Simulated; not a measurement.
Free-standing chains of the atoms of Ni, named by their start (strip: triangular double chain, ladder: square double chain); atoms and period are relaxed, and energies count from relaxed bulk Ni (Fm-3m, 10.89 Å³/atom, gap on the mesh 0.00 eV).

Computed with DFT PBE, scalar-relativistic, plane waves, PAW.

Settings: cutoff 420 eV, Γ-centred mesh 1×1×15 on the computed 4-atom cell, Gaussian smearing of 0.05 eV; collinear spin from starting moments 1.5 1.5 1.5 1.5 μB.

Start (ladder chain):

```yaml
crystal:
  lattice:
    - [11.40000, 0.00000, 0.00000]
    - [0.00000, 9.30000, 0.00000]
    - [0.00000, 0.00000, 4.47829]
  atoms:
    - { symbol: Ni, position: [0.39688, 0.50000, 0.00000] }
    - { symbol: Ni, position: [0.39688, 0.50000, 0.50000] }
    - { symbol: Ni, position: [0.60312, 0.50000, 0.00000] }
    - { symbol: Ni, position: [0.60312, 0.50000, 0.50000] }
```

Task: Give the relaxed structure and its energy.

Result: The free energy falls by 59 meV/atom.

| Property | Result |
| --- | --- |
| excess energy (eV per host atom) | 2.084 |
| period (Å) | 4.495 |
| gap on the mesh (eV) | 0 |
| size of the moment (μB per cell) | 3.49 |

Relaxed structure:
```
Ni
1.0
    11.40000    0.00000    0.00000
     0.00000    9.30000    0.00000
     0.00000    0.00000    4.49497
Ni
4
Direct
  0.40516 0.50000 0.00000
  0.40516 0.50000 0.50000
  0.59484 0.50000 0.00000
  0.59484 0.50000 0.50000
```

Each run keeps its start's symmetry and one magnetic start, so lower states can exist.

It took 36 s on 2 threads of AMD EPYC 9R45 96-Core Processor (Zen 5), on a shared host, peak memory 0.94 GiB.